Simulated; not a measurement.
## Computed properties of LiAlH4 (I4_1/a)

All numbers come from an electronic-structure code. Spin-unpolarised throughout; all numbers are computed.

Structure: a 12-atom cell of LiAlH4 (I4_1/a) from a materials database, at its r2SCAN+rVV10 minimum. It is tetragonal, I4_1/a (No. 88); a = 4.542 Å, c = 10.200 Å in the conventional setting, 8.77 Å³ an atom. Around Li lie 8 H at 2.04–2.19 Å; around Al lie 4 H at 1.64 Å; around H lie 1 Al at 1.64 Å and 2 Li at 2.04–2.19 Å.

```
Li Al H
1.0
    -2.27121    2.27121    5.09990
     2.27121   -2.27121    5.09990
     2.27121    2.27121   -5.09990
Li Al H
2 2 8
Direct
  0.25000 0.75000 0.50000
  0.50000 0.50000 0.00000
  0.75000 0.25000 0.50000
  0.00000 0.00000 0.00000
  0.57939 0.50790 0.42140
  0.08650 0.15799 0.57860
  0.90799 0.82939 0.57149
  0.25790 0.33650 0.42851
  0.17061 0.74210 0.07860
  0.66350 0.09201 0.92140
  0.84201 0.42061 0.92851
  0.49210 0.91350 0.07149
```

Relaxed lattice by functional, symmetry kept:
```
  functional  k mesh  a (Å)   c (Å)  volume (Å³/atom)
  PBE-D3(BJ)   8×8×8  4.467   9.887              8.22
r2SCAN+rVV10   8×8×8  4.542  10.200              8.77
```

Band edges at fixed r2SCAN+rVV10 geometry:

| level | k mesh | gap (eV) | kind | edges | least direct gap (eV) |
| --- | --- | --- | --- | --- | --- |
| PBE | 8×8×8 | 3.98 | indirect | Γ → Γ–M (0.30) | 3.99 |
| r2SCAN | 8×8×8 | 4.51 | indirect | Γ → Γ–M (0.28) | 4.51 |
| HSE06 | 4×4×4 | 5.03 | indirect | Γ → Γ–M (0.28) | 5.03 |
| PBE0 | 4×4×4 | 5.75 | indirect | Γ → Γ–M (0.28) | 5.76 |

PBE: smearing of 0.02 eV; the others have fixed occupations.
Wave cutoffs: 420 eV, 500 eV (r2SCAN).
Points off the special ones are mesh points or PBE's searched band edges, reused at the other levels.

The HSE06 gap is indirect, 5.026 eV (Γ to Γ–M (0.28 of the way from Γ)), below the direct gap of 5.029 eV at Γ–M (0.28 of the way from Γ). Least and direct gap differ so little that the kind isn't settled.

r2SCAN covers 51 % of the step from PBE to HSE06. Direct and least gap lie within 0.04 eV at some levels, so the kind of gap isn't settled.

r2SCAN (ground state on 6×6×6): ε∞: 3.74 along x and y, 3.99 along z. Born charges, averaged over directions: Li +1.19, Al +2.14, H -0.83 e. The program notes that the ground state's band table doesn't vouch for all the bands that the response reads.

The meshes of the hybrids are coarse, so their gaps aren't converged to the digits shown.

Run times: 7 timed runs behind this (inputs of 12 atoms) needed 9.3 to 83 s of wall time each (median 26 s), on one NVIDIA H100 GPU, with 2 threads of AMD EPYC 7R13 (Zen 3). Among them: PBE band structure, 9.3 s; r2SCAN single point, 11 s; r2SCAN+rVV10 relaxation, 23 s; PBE-D3(BJ) relaxation, 26 s; HSE06 single point, 37 s; PBE0 single point, 46 s. The times give a sense of scale, and aren't a controlled comparison. The hosts were shared with other jobs. The program was a development build.
